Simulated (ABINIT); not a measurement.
The system is CaCl2.

```
CELL_PARAMETERS angstrom
6.40524 0.00000 0.00000
0.00000 6.40524 0.00000
0.00000 0.00000 4.18433
ATOMIC_POSITIONS crystal
Ca 0.00000 0.00000 0.00000
Ca 0.50000 0.50000 0.50000
Cl 0.19680 0.80320 0.50000
Cl 0.30320 0.30320 0.00000
Cl 0.80320 0.19680 0.50000
Cl 0.69680 0.69680 0.00000
```

The cell comes from a database or a generator and needn't be the stable form of this composition.

- Program: ABINIT 10.8.3 (patched build)
- Task: relaxation of cell and atoms
- Functional: LDA
- Potentials or basis: JTH PAW LDA v2.0
- Cutoff: 680 eV
- k mesh: 3 × 3 × 5
- Occupations: fermi-dirac, width 0.05 eV
- Spin: no spin polarisation

At the start: pressure -2.8 GPa; volume 28.61 Å³/atom.

Q: Where does the relaxation end?

A: Over 9 steps the energy falls by 21.3 meV/atom and the volume is 26.39 Å³/atom (-7.8 %); space group P4_2/mnm (No. 136, to 0.05 Å).

Step by step:
| step | energy change (eV) | largest force (eV/Å) | pressure (GPa) | volume (Å³) |
| --- | --- | --- | --- | --- |
| 1 | 0.0000 | 0.0662 | -2.84 | 171.67 |
| 2 | -0.0256 | 0.0506 | -2.59 | 170.18 |
| 3 | 5.4193 | 1.4725 | 45.85 | 102.94 |
| 4 | -0.1050 | 0.0868 | -1.13 | 163.40 |
| 5 | -0.1073 | 0.0698 | -1.12 | 163.26 |
| 6 | -0.1228 | 0.0983 | -0.51 | 160.11 |
| 7 | -0.1272 | 0.0263 | -0.22 | 159.09 |
| 8 | -0.1279 | 0.0011 | 0.01 | 158.27 |
| 9 | -0.1279 | 0.0001 | 0.00 | 158.31 |

Final structure:
```
Ca Cl
1.0
     6.24260    0.00000    0.00000
     0.00000    6.24260    0.00000
     0.00000    0.00000    4.06238
Ca Cl
2 4
Cartesian
  0.0000 0.0000 0.0000
  3.1213 3.1213 2.0312
  1.2328 5.0098 2.0312
  1.8885 1.8885 0.0000
  5.0098 1.2328 2.0312
  4.3541 4.3541 0.0000
```

The LDA cell relaxation behind this (6 atoms in its input) took 12 min on one thread of Arm Neoverse V2. Launch command: `abinit run.abi > log 2>&1`. The host was shared with other jobs, which can slow a run.
